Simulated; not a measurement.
# ZrS: what symmetry allows forces and stress to be

```
Zr S
1.0
     3.55000    0.00000    0.00000
     0.00000    3.55000    0.00000
     0.00000    0.00000    6.31000
Zr S
2 2
Direct
  0.00000 0.50000 0.19000
  0.50000 0.00000 0.81000
  0.00000 0.56338 0.69000
  0.50000 0.00000 0.31000
```

All numbers below come from DFT PBE, scalar-relativistic, plane waves, PAW.

Plane waves to 420 eV, a k mesh through Γ of 10×10×6 on the computed 4-atom cell and Gaussian smearing (0.10 eV); no spin polarisation.

This distorted cell has space group Pm, with 2 operations.

Question: Without a calculation: in which directions can each atom feel a force?

Answer: A force must be left unchanged by every operation that keeps its atom in place, so it lies in the space that those operations leave fixed. Atoms that the group maps onto each other feel forces of one size.
```json
{"atom": "Zr1", "site symmetry": "m", "operations at the site": "2", "equivalent to atom": "1", "allowed force (Cartesian)": "in the plane normal to (1.00, 0.00, 0.00)"}
{"atom": "Zr2", "site symmetry": "m", "operations at the site": "2", "equivalent to atom": "2", "allowed force (Cartesian)": "in the plane normal to (1.00, 0.00, 0.00)"}
{"atom": "S3", "site symmetry": "m", "operations at the site": "2", "equivalent to atom": "3", "allowed force (Cartesian)": "in the plane normal to (1.00, 0.00, 0.00)"}
{"atom": "S4", "site symmetry": "m", "operations at the site": "2", "equivalent to atom": "4", "allowed force (Cartesian)": "in the plane normal to (1.00, 0.00, 0.00)"}
```

That leaves 8 independent force components of 12, tied by 2 conditions that the forces sum to zero, so 6 remain. A relaxation in this cell that keeps the symmetry moves the atoms in these directions alone.

Question: And the stress tensor?

Answer: It must be invariant under the point group, which leaves 4 independent components: xz, xy vanish.

Question: Do the computed values obey this?

Answer: Yes. Forces (eV/Å):
```
Zr1  0.000  0.109 -0.495
Zr2  0.000  1.488  0.710
S3   0.000 -1.761 -0.298
S4   0.000  0.164  0.082
```

Stress (GPa, compression positive, xx yy zz yz xz xy): -2.86 -3.76 -8.08 2.05 0.00 0.00. The program imposes the same operations on density, forces and stress, so this confirms the analysis and is no independent test of the calculation.

The PBE single point behind this (4 atoms in its input) took 65 s on one thread (processor not recorded). Launch command: `dft run input.yaml --threads 1 --pin off --max-ram 1331MiB --backend cpu --events-out ev --progress --plain --runs-dir out`. The program was a development build.
